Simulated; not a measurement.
Crystal: Si.

```
Si
1.0
     2.66225   -0.03624   -0.00683
    -1.36251    2.23176    0.04190
    -0.00643    0.04182    2.48776
Si
1
Direct
  0.00000 0.00000 0.00000
```

This isn't the form of Si at room conditions, which is diamond.

The cell isn't the ideal one: cell sheared at random, sigma 0.03, atoms nudged by 0.01 Å.

Base run:

| Quantity | Value |
| --- | --- |
| Program | unnamed code |
| Functional | LDA |
| Potentials or basis | built-in PAW |
| Cutoff | 420 eV |
| Density cutoff | 1680 eV |
| k mesh | 12 × 12 × 11 |
| Occupations | fermi-dirac, width 0.05 eV |
| Spin | no spin polarisation |

Its results: band gap on the k mesh none (metal or under the smearing width); pressure -0.7 GPa.

Task: The run is repeated on the same cell with these changes: functional from LDA to PBEsol. What comes out?

Result: Band gap on the k mesh none (metal or under the smearing width); pressure 0.9 GPa.

PBEsol binds less tightly than LDA, so the same cell stands under more pressure.

Caveats: the PAW data sets come from PBE, with cores solved anew for the run's functional, which leaves a small shift of forces and pressure.

Not every run made on this cell is shown here.

Wall times: LDA band structure, 5.1 s on 2 threads of Arm Neoverse V1; PBEsol band structure, 6.8 s on 2 threads of Intel Xeon at 2.7 GHz. Launch command: `dft run input.yaml --threads 2 --pin off --max-ram 5632MiB --backend cpu --events-out ev --progress --plain --runs-dir out`. This isn't a like-for-like benchmark. The hosts were shared, and the program was a development build.
